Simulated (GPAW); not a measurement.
Crystal: CsI.

```xyz
2
Lattice="4.5667 0.0000 0.0000 0.0000 4.5667 0.0000 0.0000 0.0000 4.5667" Properties=species:S:1:pos:R:3 pbc="T T T"
Cs    0.0000    0.0000    0.0000
I     2.2833    2.2833    2.2833
```

| Property | Result |
| --- | --- |
| Program | GPAW 26.7.0 |
| Task | relaxation of cell and atoms |
| Functional | PBEsol |
| Dispersion | D4 |
| Potentials or basis | PAW data sets generated in the run's folder for this functional |
| Cutoff | 600 eV |
| Basis | pw |
| k mesh | 6 × 6 × 6 |
| Occupations | fermi-dirac, width 0.05 eV |
| Spin | no spin polarisation |

At the start: pressure -0.8 GPa; volume 47.62 Å³/atom.

Problem. How do energy, volume and symmetry change on relaxing?

Solution. Over 4 steps the energy falls by 9.1 meV/atom and the volume is 44.42 Å³/atom (-6.7 %); space group Pm-3m (No. 221, to 0.05 Å).

The path:
```
step  energy change (eV)  largest force (eV/Å)  pressure (GPa)  volume (Å³)
   1              0.0000                0.0000           -0.84        95.24
   2             -0.0025                0.0000           -0.78        94.73
   3             -0.0178                0.0000            0.13        87.99
   4             -0.0181                0.0000           -0.01        88.83
```

Final structure:
```yaml
crystal:
  lattice:
    - [4.46196, 0.00000, 0.00000]
    - [0.00000, 4.46196, 0.00000]
    - [0.00000, 0.00000, 4.46196]
  atoms:
    - { symbol: Cs, position: [0.00000, 0.00000, 0.00000] }
    - { symbol: I, position: [0.50000, 0.50000, 0.50000] }
```

Caveat: the real-space grid changes only in steps as the cell moves.

Time and hardware: the PBEsol+D4 cell relaxation behind this (2 atoms in its input) took 66 s of wall time on one thread of Arm Neoverse V1. The host was shared with other jobs, which can slow a run.
